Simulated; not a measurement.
## Co: the effect of functional

The system is Co.

```
CELL_PARAMETERS angstrom
2.47200 0.00000 0.00000
-1.23600 2.14081 0.00000
0.00000 0.00000 4.02114
ATOMIC_POSITIONS crystal
Co 0.66667 0.33333 0.75000
Co 0.33333 0.66667 0.25000
```

Alike in all runs:

```yaml
Program: an electronic-structure code
Task: band structure
Potentials_or_basis: all-electron LAPW, scalar-relativistic
Cutoff: 315 eV (chosen from the basis error)
Basis_error_allowed: 0.001 eV/atom
k_mesh: 12 × 12 × 7
Occupations: fermi-dirac, width 0.05 eV
Spin: collinear spin, ferromagnetic start
Starting_moments: "[2.0, 2.0] μB"
```

```tsv
functional	pressure (GPa)	moment (μB)
PBEsol	-5.8	3.20
r2SCAN	?	?
PBE	4.6	3.21
```

**Question.** What does the run with functional r2SCAN give?

**Answer.** Pressure 0.3 GPa; moment 3.56 μB.

Cost: 3 timed runs behind this (inputs of 2 atoms) needed 18 to 32 s of wall time each, on 2 threads of Intel Xeon 6975P-C (Granite Rapids). The hosts were shared with other jobs. The program was a development build.
